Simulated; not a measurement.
Crystal: CuO (Tenorite).

```
CELL_PARAMETERS angstrom
2.34465 -1.71340 0.00000
2.34465 1.71340 0.00000
-0.86055 0.00000 5.05944
ATOMIC_POSITIONS crystal
Cu 0.49680 0.00320 0.50000
Cu 0.00320 0.49680 0.00000
O 0.40560 0.57140 0.75370
O 0.57140 0.40560 0.25370
```

| Quantity | Value |
| --- | --- |
| Program | unnamed code |
| Task | single point |
| Functional | PBE |
| Potentials or basis | all-electron LAPW, scalar-relativistic |
| Cutoff | 461 eV (chosen from the basis error) |
| Basis error allowed | 0.001 eV/atom |
| k mesh | 10 × 10 × 5 |
| Occupations | fermi-dirac, width 0.05 eV |
| Spin | no spin polarisation |

On this cell: pressure 5.7 GPa; largest force 0.760 eV/Å; band gap on the k mesh none (metal or under the smearing width).

The same run follows on a disturbed copy (atoms moved at random, drawn with an rms of 0.05 Å):

```
CELL_PARAMETERS angstrom
2.34465 -1.71340 0.00000
2.34465 1.71340 0.00000
-0.86055 0.00000 5.05944
ATOMIC_POSITIONS crystal
Cu 0.50570 0.99000 0.49524
Cu 0.01154 0.50101 0.99728
O 0.40012 0.57752 0.76099
O 0.57635 0.41408 0.25814
```

What does the disturbed cell give?

The energy (extrapolated to zero smearing) moves by +19.5 meV/atom; pressure 6.5 GPa; largest force 1.579 eV/Å; band gap on the k mesh none (metal or under the smearing width).

Forces in eV/Å, atoms in the order of the input:
```
Cu  -0.212  0.227  0.879
Cu  -1.121  0.521  0.812
O    0.908 -0.749 -1.053
O    0.426  0.001 -0.638
```

Stress tensor (GPa, compression positive):
```
 6.99 -0.01 -2.80
-0.01  6.79  0.73
-2.80  0.73  5.75
```

Caveats: the run has no spin polarisation; semilocal functionals often make such compounds metallic where correlation or magnetic order opens a gap, which also shifts bond lengths.

Timing: of two timed runs behind this (PBE single point; inputs of 4 atoms), the shorter needed 87 s of wall time and the longer 4.9 min, on 2 threads of Arm Neoverse V1 or Arm Neoverse V2. Launch command: `dft run input.yaml --threads 2 --pin off --max-ram 6144MiB --backend cpu --events-out ev --progress --plain --runs-dir out`. The hosts were shared, so the times are rough. The program was a development build.
